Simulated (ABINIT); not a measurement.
Crystal: NbC (Niobocarbide).

```
CELL_PARAMETERS angstrom
0.00000 2.23455 2.23455
2.23455 0.00000 2.23455
2.23455 2.23455 0.00000
ATOMIC_POSITIONS crystal
Nb 0.00000 0.00000 0.00000
C 0.50000 0.50000 0.50000
```

Program: ABINIT 10.8.3 (patched build). Alike in all runs: task band structure; level r2SCAN; no spin polarisation; cell as given; k mesh 10 × 10 × 10; smearing fermi-dirac 0.05 eV. Hardware: 4 MPI ranks on Intel(R) Xeon(R) Platinum 8259CL CPU @ 2.50GHz (Skylake/Cascade Lake), with other jobs on the host.

Problem. Order these runs on this cell by their wall time, lowest first.
A. potentials or basis unnamed-code NC r2SCAN; cutoff (eV) 1442
B. potentials or basis JTH PAW PBE v2.0; cutoff (eV) 626; fine-grid cutoff 1224.51 eV
C. potentials or basis SG15 NC PBE v1.2; cutoff (eV) 1333

Solution. B (52 s), C (150 s), A (460 s).
